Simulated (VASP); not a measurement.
Write the native input for VASP 6.6.1 that does the following.

```
Task                   : single point
Functional             : PBEsol
Potentials or basis    : VASP PAW PBE potentials, release 64 (Y_sv, S)
Cutoff                 : 520 eV
k mesh                 : 10 × 10 × 10
Occupations            : gaussian, width 0.02 eV
Spin                   : non-collinear spin, zero start, spin-orbit coupling
Starting moments       : [[0.0, 0.0, 0.0], [0.0, 0.0, 0.0]] μB
Further INCAR settings : ALGO = Fast; EDIFF = 1e-07
```

The structure of YS lies in POSCAR:

```
YS                                      
1.0
    0.0000000000      2.7018213791      2.7018213791
    2.7018213791      0.0000000000      2.7018213791
    2.7018213791      2.7018213791      0.0000000000
  Y               S             
     1     1
Direct
     0.5000000000000000    0.5000000000000000    0.5000000000000000
     0.0000000000000000    0.0000000000000000    0.0000000000000000
```

The cell isn't the ideal one: a relaxed cell with its volume scaled by 0.97.

These files were run (other wordings do the same):

INCAR

```
SYSTEM = YS
  PREC = Accurate
  ENCUT = 520
  EDIFF = 1E-7
  ISMEAR = 0
  SIGMA = 0.02
  LREAL = .False.
  LASPH = .True.
  NELM = 100
  ALGO = Fast
  ISIF = 2
  LWAVE = .False.
  LCHARG = .False.
  MAGMOM = 0 0 0 0 0 0
  LORBIT = 11
  LSORBIT = .True.
  GGA_COMPAT = .False.
  LMAXMIX = 4
  GGA = PS
  KPAR = 4
```

KPOINTS

```
Automatic mesh
0
Gamma
  10 10 10
  0 0 0
```

Potentials or basis: VASP PAW PBE potentials, release 64 (Y_sv, S).

Command:

```console
$ cat potpaw_PBE.64/Y_sv/POTCAR potpaw_PBE.64/S/POTCAR > POTCAR
$ mpirun -np 4 vasp_ncl > vasp.out
```

It gave:

- Pressure: 3.4 GPa
- Net moment: 0.00 μB per cell
- Valence electrons inside the program's atomic spheres: Y 9.81; S 3.78

Caveat: the PAW data sets were made with another functional, which shifts forces and pressure a little.

Wall time 42 s on 4 MPI ranks on Intel(R) Xeon(R) 6975P-C (Granite Rapids) (shared host), peak memory 0.31 GiB a rank.
